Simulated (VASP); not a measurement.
# Cu2O (Cuprite) (Pn-3m) in VASP: further runs

Aim: see how the results for Cu2O (Cuprite) move with the level of theory and the settings. Levels: revPBE, BLYP, PW91, AM05. Tasks: band structure.

All numbers are computed with VASP 6.6.1; they aren't measurements. Logs are shortened: lines on timing, memory, paths and dates and some standing lists are left out, and cuts for length are marked.

**Measured values to compare with.**

From “Importance of surface oxygen vacancies for ultrafast hot carrier relaxation and transport in Cu2O”, 2021, arxiv:2103.03167, for a bulk crystal of Cu2O: band gap 2.17 eV (direct).

The runs below are set against these values where they give the same quantity.

## 1. The structure

Symmetry: Pn-3m, No. 224, cubic system. Conventional cell: a = 4.260 Å, b = 4.260 Å, c = 4.260 Å, α = 90.00°, β = 90.00°, γ = 90.00°. Around Cu (site symmetry -3m) lie 2 O at 1.84 Å. Around O (site symmetry -43m) lie 4 Cu at 1.84 Å.

## 2. Band structure, revPBE

Contents of INCAR:

```
PREC = Accurate
ENCUT = 520
EDIFF = 1E-6
ISMEAR = -1
SIGMA = 0.05
LREAL = F
LASPH = T
NELM = 60
ALGO = Normal
ISIF = 2
LWAVE = F
LCHARG = F
LMAXMIX = 4
GGA = RE
NBANDS = 37
```

Contents of KPOINTS:

```
regular mesh
0
Gamma
  6 6 6
```

Contents of POSCAR:

```
Cu2O
1.0
    4.2600000000      0.0000000000      0.0000000000
    0.0000000000      4.2600000000      0.0000000000
    0.0000000000      0.0000000000      4.2600000000
Cu O
4 2
Direct
    0.7500000000      0.2500000000      0.7500000000
    0.7500000000      0.7500000000      0.2500000000
    0.2500000000      0.7500000000      0.7500000000
    0.2500000000      0.2500000000      0.2500000000
    0.5000000000      0.5000000000      0.5000000000
    0.0000000000      0.0000000000      0.0000000000
```

Contents of KPOINTS_OPT:

```
path GXMGRX,MR
20
line-mode
reciprocal
 0.0000000000  0.0000000000  0.0000000000  G
 0.0000000000  0.5000000000  0.0000000000  X

 0.0000000000  0.5000000000  0.0000000000  X
 0.5000000000  0.5000000000  0.0000000000  M

 0.5000000000  0.5000000000  0.0000000000  M
 0.0000000000  0.0000000000  0.0000000000  G

 0.0000000000  0.0000000000  0.0000000000  G
 0.5000000000  0.5000000000  0.5000000000  R

 0.5000000000  0.5000000000  0.5000000000  R
 0.0000000000  0.5000000000  0.0000000000  X

 0.5000000000  0.5000000000  0.0000000000  M
 0.5000000000  0.5000000000  0.5000000000  R
```

Potentials or basis: VASP PAW PBE potentials, release 64 (Cu, O).

On the command line:

```console
$ cat potpaw_PBE.64/Cu/POTCAR potpaw_PBE.64/O/POTCAR > POTCAR
$ mpirun -np 1 vasp_std > vasp.out
```

OUTCAR:

```text
PREC = Accurate
   ENCUT = 520
   EDIFF = 1E-6
   ISMEAR = -1
   LREAL = F
   LASPH = T
   NELM = 60
   ISIF = 2
   GGA = RE

 ion  position               nearest neighbor table
   1  0.750  0.250  0.750-   5 1.84   6 1.84
   2  0.750  0.750  0.250-   5 1.84   6 1.84
   3  0.250  0.750  0.750-   5 1.84   6 1.84
   4  0.250  0.250  0.250-   5 1.84   6 1.84
   5  0.500  0.500  0.500-   1 1.84   2 1.84   3 1.84   4 1.84
   6  0.000  0.000  0.000-   1 1.84   2 1.84   3 1.84   4 1.84

  LATTYP: Found a simple cubic cell.
 ALAT       =     4.2600000000

  Lattice vectors:

 A1 = (   4.2600000000,   0.0000000000,   0.0000000000)
 A2 = (   0.0000000000,   4.2600000000,   0.0000000000)
 A3 = (   0.0000000000,   0.0000000000,   4.2600000000)

Analysis of symmetry for initial positions (statically):
=====================================================================
 Subroutine PRICEL returns:
 Original cell was already a primitive cell.

 Routine SETGRP: Setting up the symmetry group for a
 simple cubic supercell.

 Subroutine GETGRP returns: Found 48 space group operations
 (whereof 24 operations were pure point group operations)
 out of a pool of 48 trial point group operations.

The static configuration has the point symmetry T_d .
 The point group associated with its full space group is O_h .

Analysis of symmetry for dynamics (positions and initial velocities):
=====================================================================
 Subroutine PRICEL returns:
 Original cell was already a primitive cell.

 Routine SETGRP: Setting up the symmetry group for a
 simple cubic supercell.

 Subroutine GETGRP returns: Found 48 space group operations
 (whereof 24 operations were pure point group operations)
 out of a pool of 48 trial point group operations.

The dynamic configuration has the point symmetry T_d .
 The point group associated with its full space group is O_h .

 Subroutine INISYM returns: Found 48 space group operations
 (whereof 24 operations are pure point group operations),
 and found     1 'primitive' translations

----------------------------------------------------------------------------------------

                                     Primitive cell

  volume of cell :      77.3088

  direct lattice vectors                    reciprocal lattice vectors
     4.260000000  0.000000000  0.000000000     0.234741784  0.000000000  0.000000000
     0.000000000  4.260000000  0.000000000     0.000000000  0.234741784  0.000000000
     0.000000000  0.000000000  4.260000000     0.000000000  0.000000000  0.234741784

  length of vectors
     4.260000000  4.260000000  4.260000000     0.234741784  0.234741784  0.234741784

  position of ions in fractional coordinates (direct lattice)
     0.750000000  0.250000000  0.750000000
     0.750000000  0.750000000  0.250000000
     0.250000000  0.750000000  0.750000000
     0.250000000  0.250000000  0.250000000
     0.500000000  0.500000000  0.500000000
     0.000000000  0.000000000  0.000000000

  ion indices of the primitive-cell ions
   primitive index   ion index
                 1           1
                 2           2
                 3           3
                 4           4
                 5           5
                 6           6

----------------------------------------------------------------------------------------

 KPOINTS: regular mesh

Automatic generation of k-mesh.
 Grid dimensions read from file:
 generate k-points for:    6    6    6

 Generating k-lattice:

  Cartesian coordinates                     Fractional coordinates (reciprocal lattice)
     0.039123631  0.000000000  0.000000000     0.166666667  0.000000000  0.000000000
     0.000000000  0.039123631  0.000000000     0.000000000  0.166666667  0.000000000
     0.000000000  0.000000000  0.039123631     0.000000000  0.000000000  0.166666667

  Length of vectors
     0.039123631  0.039123631  0.039123631

  Shift w.r.t. Gamma in fractional coordinates (k-lattice)
     0.000000000  0.000000000  0.000000000

 Subroutine IBZKPT returns following result:
[... 50 lines left out ...]
  band No.  band energies     occupation
      1     -15.3323      2.00000
      2     -14.6029      2.00000
      3      -2.3373      2.00000
      4      -2.3373      2.00000
      5      -2.3373      2.00000
      6       0.0519      2.00000
[... 29 lines left out ...]
     36      14.2604      0.00000
     37      14.2604      0.00000

 k-point     2 :       0.1667    0.0000    0.0000
  band No.  band energies     occupation
      1     -15.2824      2.00000
      2     -14.6506      2.00000
      3      -2.2685      2.00000
      4      -2.2351      2.00000
      5      -2.2351      2.00000
      6      -0.5004      2.00000
[... 29 lines left out ...]
     36      13.6760      0.00000
     37      13.6760      0.00000

 k-point     3 :       0.3333    0.0000    0.0000
  band No.  band energies     occupation
      1     -15.1473      2.00000
      2     -14.7822      2.00000
      3      -2.0524      2.00000
      4      -1.9600      2.00000
      5      -1.9600      2.00000
      6      -1.1323      2.00000
[... 29 lines left out ...]
     36      12.9081      0.00000
     37      12.9081      0.00000

 k-point     4 :       0.5000    0.0000    0.0000
  band No.  band energies     occupation
      1     -14.9641      2.00000
      2     -14.9641      2.00000
      3      -1.7244      2.00000
      4      -1.7244      2.00000
      5      -1.6720      2.00000
      6      -1.6720      2.00000
[... 29 lines left out ...]
     36      12.6164      0.00000
     37      14.2259      0.00000
[... 523 lines left out ...]
      1     -15.1077      2.00000
      2     -14.7521      2.00000
      3      -2.3219      2.00000
      4      -2.1763      2.00000
      5      -2.1155      2.00000
      6      -0.8493      2.00000
[... 29 lines left out ...]
     36      13.9836      0.00000
     37      16.8749      0.00000

 k-point    19 :       0.5000    0.5000    0.3333
  band No.  band energies     occupation
      1     -15.1297      2.00000
      2     -14.7182      2.00000
      3      -2.2979      2.00000
      4      -2.2979      2.00000
      5      -2.0886      2.00000
      6      -0.8366      2.00000
[... 29 lines left out ...]
     36      13.3616      0.00000
     37      18.0456      0.00000

 k-point    20 :       0.5000    0.5000    0.5000
  band No.  band energies     occupation
      1     -15.1553      2.00000
      2     -14.6793      2.00000
      3      -2.2400      2.00000
      4      -2.2400      2.00000
      5      -2.2400      2.00000
      6      -0.7856      2.00000
[... 29 lines left out ...]
     36      12.6755      0.00000
     37      18.8738      0.00000

------------------------ aborting loop because EDIFF is reached ----------------------------------------

  FORCE on cell =-STRESS in cart. coord.  units (eV):
  Direction    XX          YY          ZZ          XY          YZ          ZX
  --------------------------------------------------------------------------------------
  -------------------------------------------------------------------------------------
  Total        3.3985229      3.3985229      3.3985229      0.0000000     -0.0000000      0.0000000
  in kB       70.4323180     70.4323180     70.4323180      0.0000000     -0.0000000      0.0000000
  external PRESSURE =      70.4323180 kB  Pullay stress =       0.0000000 kB

 VOLUME and BASIS-vectors are now :
 -----------------------------------------------------------------------------
  energy-cutoff  :      520.00
  volume of cell :       77.31
      direct lattice vectors                 reciprocal lattice vectors
     4.260000000  0.000000000  0.000000000     0.234741784  0.000000000  0.000000000
     0.000000000  4.260000000  0.000000000     0.000000000  0.234741784  0.000000000
     0.000000000  0.000000000  4.260000000     0.000000000  0.000000000  0.234741784

 POSITION                                       TOTAL-FORCE (eV/Angst)
 -----------------------------------------------------------------------------------
      3.19500      1.06500      3.19500         0.000000      0.000000      0.000000
      3.19500      3.19500      1.06500        -0.000000      0.000000      0.000000
      1.06500      3.19500      3.19500        -0.000000      0.000000      0.000000
      1.06500      1.06500      1.06500         0.000000     -0.000000     -0.000000
      2.13000      2.13000      2.13000        -0.000000     -0.000000     -0.000000
      0.00000      0.00000      0.00000        -0.000000     -0.000000     -0.000000
 -----------------------------------------------------------------------------------
    total drift:                               -0.000000      0.000000      0.000000

  FREE ENERGIE OF THE ION-ELECTRON SYSTEM (eV)
  ---------------------------------------------------
  free  energy   TOTEN  =       -25.0688251961 eV

  energy  without entropy=      -25.0687445362  energy(sigma->0) =      -25.06878487
```

Run time: 72 s. Hardware: 1 thread of Intel Xeon 6975P-C (Granite Rapids), shared host; peak memory 0.22 GiB.

What came out:

```
Free energy             : -25.0688 eV
Pressure                : 7.0 GPa
Band gap on the k mesh  : 0.54 eV, direct
Band gap along the path : 0.54 eV, direct
```

Levels at the corners of the path, in eV from the valence-band top:
```csv
point,band 26,band 27,band 28,band 29,band 30,band 31
Γ,0.00,0.00,0.00,0.54,1.26,1.26
X,-1.20,-0.39,-0.39,2.27,2.27,4.25
X,-1.20,-0.39,-0.39,2.27,2.27,4.25
M,-1.22,-0.65,-0.65,1.93,1.93,3.86
M,-1.22,-0.65,-0.65,1.93,1.93,3.86
Γ,0.00,0.00,0.00,0.54,1.26,1.26
Γ,0.00,0.00,0.00,0.54,1.26,1.26
R,-0.57,-0.57,-0.57,2.47,2.47,2.47
R,-0.57,-0.57,-0.57,2.47,2.47,2.47
X,-1.20,-0.39,-0.39,2.27,2.27,4.25
M,-1.22,-0.65,-0.65,1.93,1.93,3.86
R,-0.57,-0.57,-0.57,2.47,2.47,2.47
```

Caveat: the PAW data sets were made with another functional, which shifts forces and pressure a little.

[end of part 1 of 2]
